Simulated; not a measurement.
# BaZn2As2 (I4/mmm): notebook, part 2 of 2

Earlier steps stand in the parts before.

## (4) Single point, PBE

Input file input.yaml:

```yaml
crystal:
  lattice:
    - [-2.0537858606, 2.0537858606, 6.8109733398]
    - [2.0537858606, -2.0537858606, 6.8109733398]
    - [2.0537858606, 2.0537858606, -6.8109733398]
  atoms:
    - { symbol: Ba, position: [0.0, 0.0, 0.0] }
    - { symbol: As, position: [0.36138912, 0.36138912, 0.0] }
    - { symbol: As, position: [0.63861088, 0.63861088, 0.0] }
    - { symbol: Zn, position: [0.25, 0.75, 0.5] }
    - { symbol: Zn, position: [0.75, 0.25, 0.5] }
hamiltonian:
  xc: pbe
  pseudopotentials: { kind: paw }
kpoints:
  mp_grid: { grid: [9, 9, 9] }
scf:
  occupations: { method: gaussian, width: 0.012 }
output:
  forces: true
  stress: true
  eigenvalues: true
```

Potentials or basis: built-in PAW.

Run with:

```bash
$ dft run input.yaml --threads 2 --pin off --max-ram 5632MiB --backend cpu --events-out ev --progress --plain --runs-dir out
```

What it wrote:

```text
Warning: RAYON_NUM_THREADS=2 ignored (pool sized by the plan → 2); use --threads N
basis.fft_grid_basis auto: the FFT boxes are laid along the combinations [[1, 0, 1], [0, 1, 1], [0, 0, 1]] of the cell's own vectors, 4.108, 4.108 and 7.404 Å long. The dense box has 30×30×50 points. Along the cell's own vectors, as sized, it would have 50×50×50, 2.78 times as many. Of the 16 symmetry operations that the crystal satisfies within crystal.symmetry.tolerance (time reversal apart; of a slab, those that keep its plane) the dense box along the cell's own vectors carries 16, and the one as laid loses 12 of those. basis.fft_grid_basis: typed keeps the cell's own vectors: state it where this run's energies or levels are differenced outside the engine with another run's, or held beside a run that keeps those vectors.
Engine: dft, x86_64-unknown-linux-gnu
Pseudopotentials: kind: paw
Pseudopotential: Ba, paw, valence charge 10, recommended cutoff 420 eV (normal), Ba.paw
Pseudopotential: As, paw, valence charge 15, recommended cutoff 420 eV (normal), As.paw
Pseudopotential: Zn, paw, valence charge 12, recommended cutoff 420 eV (normal), Zn.paw
Functional definition: PBE
  parameter kappa = 0.804
  parameter beta = 0.06672455060314922
  exchange = pbe_x(kappa = kappa, mu = beta*pi^2/3)
  correlation = pbe_c(beta = beta)
Crystal: 5 atoms, lattice volume = 114.916 Å³
Basis set: ecut = 420 eV, 2251 PW (Γ), FFT grids on a1+a3, a2+a3, a3, exchange–correlation on 60×60×100 points (8 copies of the dense FFT grid, shifted against one another)
Bands: 39, of which v1, the nominal top of the filled ones, is band 32 counted from 1 (31 counted from 0)
Symmetry: 16 space group operations
Space group: I4/mmm (ITA 139), of the structure as read, at distance tolerance 4.9e-5 Å
k-points: 75 of 729
Non-local potential: Ba, projectors of the file, l = 0: 3, l = 1: 2, l = 2: 2, l = 3: 2
Non-local potential: As, projectors of the file, l = 0: 2, l = 1: 2, l = 2: 3, l = 3: 1
Non-local potential: Zn, projectors of the file, l = 0: 2, l = 1: 2, l = 2: 3, l = 3: 1
PAW form: soft (Blöchl's): semilocal exchange-correlation on the pseudo side does not see the compensation charge
PAW one-centre angular grid: Ba, 194 points (default); XC on 64 Gauss nodes
PAW one-centre angular grid: As, 590 points (default); XC on 64 Gauss nodes
[... 14 lines left out ...]
SCF 1 converged in 8 iterations: F = -22303.159690 eV  dr2 = 5.53e-8
SCF converged after 8 iterations
Free energy (F): -22303.159690 eV
Harris-Foulkes:  -22303.159690 eV  (|F-HF|=1.96e-9)
Internal energy: -22303.159608 eV  (E = F + TS)
E sigma→0 (E₀):  -22303.159649 eV
Entropy (-TS):   -0.000082 eV (-0.016 meV/atom)
Fermi energy:    10.065025 eV
--- Per-component energies (eV) ---
  E_band       = -411.693408
  E_kinetic    = 639.228079
  E_local      = -8298.339503  (includes V_loc(G=0)·N_el)
  E_nonlocal   = -58.470302
  E_hartree    = 4034.920433
  E_xc         = -603.177929
  E_vxc        = -401.219809  (∫ρ·V_xc dr)
  E_paw        = -12550.295228  (= ΣΔE_a)
  E_vpaw       = -362.735920  (= ΣTr[D̂ρ^β])
  E_aug_tail   = -0.000732  (compensation charges beyond the density's cutoff)
  E_ewald      = -5467.024424
  E_smearing   = -0.000082  (= −TS)
  E_closure    = 0.000000  (closes the sum)
  Σ components = -22303.159690   (vs F -22303.159690, Δ=0.00e0)
--- Forces (eV/Å), atoms counted from 1 ---
  atom   1  Ba     0.00000000    -0.00000000     0.00000000
  atom   2  As    -0.00000000     0.00000000     0.38934017
  atom   3  As     0.00000000     0.00000000    -0.38934017
  atom   4  Zn     0.00000000     0.00000000    -0.00000000
  atom   5  Zn    -0.00000000    -0.00000000     0.00000000
  max |Σ_I F_I| component: 1.11e-16 eV/Å
--- Stress (GPa, compression-positive) ---
        1.843557      -0.000000      -0.000000
       -0.000000       1.843557      -0.000000
       -0.000000      -0.000000       1.433221
  P = ⅓ Tr σ = 1.7068 GPa (17.068 kbar)
--- Band table (eV; the first three rows and the last of 75) ---
  k-point 0: bands = ["-24.8572", "-24.8572", "-24.8570", "-24.8570", "-24.8514", "-24.8512", "-24.8511", "-24.8501", "-24.8469", "-24.8466", "-18.1607", "-3.5962", "-3.1605", "-3.1605", "-1.9098", "-0.2957", "2.4688", "2.5164", "2.5936", "2.5936", "2.7819", "2.9584", "2.9584", "3.0320", "3.1177", "3.3300", "5.0983", "7.6951", "7.6951", "10.0208", "10.0208", "10.2583", "10.4992", "10.8511", "11.4628", "12.3163", "12.8533", "14.0877"]
  k-point 1: bands = ["-24.8572", "-24.8571", "-24.8571", "-24.8570", "-24.8512", "-24.8511", "-24.8509", "-24.8500", "-24.8470", "-24.8467", "-18.1511", "-3.5488", "-3.2957", "-3.2200", "-1.6849", "-0.3383", "2.4780", "2.5819", "2.5981", "2.6352", "2.7329", "2.9613", "3.0147", "3.0384", "3.0896", "3.2508", "5.2210", "7.0180", "7.5035", "9.0584", "9.2880", "10.0458", "11.3963", "11.8789", "12.3784", "12.7987", "12.9684", "13.7252"]
  k-point 2: bands = ["-24.8574", "-24.8574", "-24.8570", "-24.8570", "-24.8510", "-24.8507", "-24.8505", "-24.8498", "-24.8471", "-24.8469", "-18.1268", "-3.5046", "-3.4386", "-3.3661", "-1.2210", "-0.4094", "2.4549", "2.6524", "2.7083", "2.7454", "2.7552", "2.9302", "2.9620", "3.0216", "3.0771", "3.1382", "5.2874", "6.0728", "7.0571", "8.2650", "8.5010", "9.7573", "12.2141", "12.5778", "12.6387", "13.0657", "13.2087", "13.6280"]
  k-point 74: bands = ["-24.8575", "-24.8575", "-24.8567", "-24.8567", "-24.8513", "-24.8512", "-24.8510", "-24.8499", "-24.8469", "-24.8467", "-18.1558", "-3.6754", "-3.2608", "-3.1527", "-1.3394", "-0.7359", "2.4822", "2.5726", "2.6005", "2.6088", "2.6349", "2.9463", "2.9793", "3.0225", "3.1030", "3.2907", "6.2549", "7.0344", "7.9617", "7.9643", "9.4850", "9.7572", "10.3740", "11.4716", "12.2632", "13.1123", "13.8652", "13.8873"]
```

It took 8.4 s on 2 threads of Intel Xeon Platinum 8488C (Sapphire Rapids), shared host; peak memory 0.63 GiB.

Results:

| Item | Value |
| --- | --- |
| Free energy | -22303.1597 eV |
| Pressure | 1.7 GPa |
| Largest force | 0.389 eV/Å |
| Band gap on the k mesh | none (metal or under the smearing width) |

Forces on the atoms (eV/Å):
```
Ba   0.000  0.000  0.000
As   0.000  0.000  0.389
As   0.000  0.000 -0.389
Zn   0.000  0.000  0.000
Zn   0.000  0.000  0.000
```

Stress tensor (GPa, compression positive):
```
1.84 0.00 0.00
0.00 1.84 0.00
0.00 0.00 1.43
```

## (5) Relaxation of cell and atoms, PBE+D3(BJ)

input.yaml: that of step 4 with these lines changed.

```diff
@@ -14,2 +14,3 @@
   pseudopotentials: { kind: paw }
+  dispersion: d3bj
 kpoints:
@@ -17,3 +18,3 @@
 scf:
-  occupations: { method: gaussian, width: 0.012 }
+  occupations: { method: fermi_dirac, width: 0.05 }
 output:
@@ -21,2 +22,9 @@
   stress: true
-  eigenvalues: true
+  write_density: true
+  write_potential: true
+  elf: true
+  volumetric_format: npy
+relax:
+  f_tol: 0.01
+  max_steps: 40
+  cell: { stress_tol: 0.05 }
```

Run with:

```bash
$ dft run input.yaml --threads 2 --pin off --max-ram 5632MiB --backend cpu --events-out ev --progress --plain --runs-dir out
```

Wall time 38 s (2 threads of Intel Xeon Platinum 8488C (Sapphire Rapids), shared host); peak memory 0.7 GiB.

The run converged. Its results:

```
Free energy                            : -22305.0570 eV
Relaxed volume                         : 22.31 Å³/atom
Relaxed cell                           : a = 7.280 Å, b = 7.280 Å, c = 7.280 Å, α = 147.40°, β = 147.40°, γ = 46.77°
Space group after relaxing (to 0.05 Å) : I4/mmm (No. 139)
Energy gained by relaxing              : 6.3 meV/atom
Ionic steps                            : 5
Pressure after relaxing                : 0.0 GPa
Largest force after relaxing           : 0.003 eV/Å
Band gap on the k mesh                 : none (metal or under the smearing width)
```

Forces in eV/Å, atoms in the order of the input:
```
Ba   0.000  0.000  0.000
As   0.000  0.000 -0.003
As   0.000  0.000  0.003
Zn   0.000  0.000  0.000
Zn   0.000  0.000  0.000
```

Step by step:
```tsv
step	energy change (eV)	largest force (eV/Å)	volume (Å³)
1	0.0000	0.3502	114.92
2	-0.0276	0.1685	110.32
3	-0.0326	0.0045	111.65
4	-0.0326	0.0035	111.55
5	-0.0317	0.0032	111.55
```

Final structure:
```
CELL_PARAMETERS angstrom
-2.04292 2.04292 6.68172
2.04292 -2.04292 6.68172
2.04292 2.04292 -6.68172
ATOMIC_POSITIONS crystal
Ba 0.00000 0.00000 0.00000
As 0.36570 0.36570 0.00000
As 0.63430 0.63430 0.00000
Zn 0.25000 0.75000 0.50000
Zn 0.75000 0.25000 0.50000
```

Levels at points of the mesh, in eV from the Fermi level:
```
           k point  band 29  band 30  band 31  band 32  band 33  band 34  band 35  band 36
(0.00, 0.00, 0.00)    -2.48    -0.20    -0.20     0.20     0.26     0.72     1.42     2.22
```

Caveat: the plane-wave basis is chosen anew once the cell has moved, so the energies of steps on either side of that aren't comparable; pairwise dispersion overbinds metals, which lowers pressure and volume.

## (6) The runs side by side

| task | level | cell | smearing | gap on the mesh (eV) | pressure (GPa) | relaxed volume (Å³/atom) |
| --- | --- | --- | --- | --- | --- | --- |
| relaxation of cell and atoms | revPBE | relaxed | fermi-dirac 0.05 eV | none | 0.0 | 24.16 |
| relaxation of cell and atoms | BLYP | relaxed | fermi-dirac 0.05 eV | none | 0.0 | 25.23 |
| single point | PBE | as given | gaussian 0.012 eV | none | 1.7 | - |
| relaxation of cell and atoms | PBE+D3(BJ) | relaxed | fermi-dirac 0.05 eV | none | 0.0 | 22.31 |

Alike in all rows: potentials or basis built-in PAW; no spin polarisation; k mesh 9 × 9 × 9; cutoff (eV) 420.

Caveats: the plane-wave basis is chosen anew once the cell has moved, so the energies of steps on either side of that aren't comparable (some runs); the PAW data sets come from PBE, with cores solved anew for the run's functional, which leaves a small shift of forces and pressure (some runs); pairwise dispersion overbinds metals, which lowers pressure and volume (some runs).

Absolute energies hang on the potentials; compare differences alone.

## (7) Against experiment

Step 4. The gap isn't set beside the measured one, since this odd mesh misses points on the zone boundary.
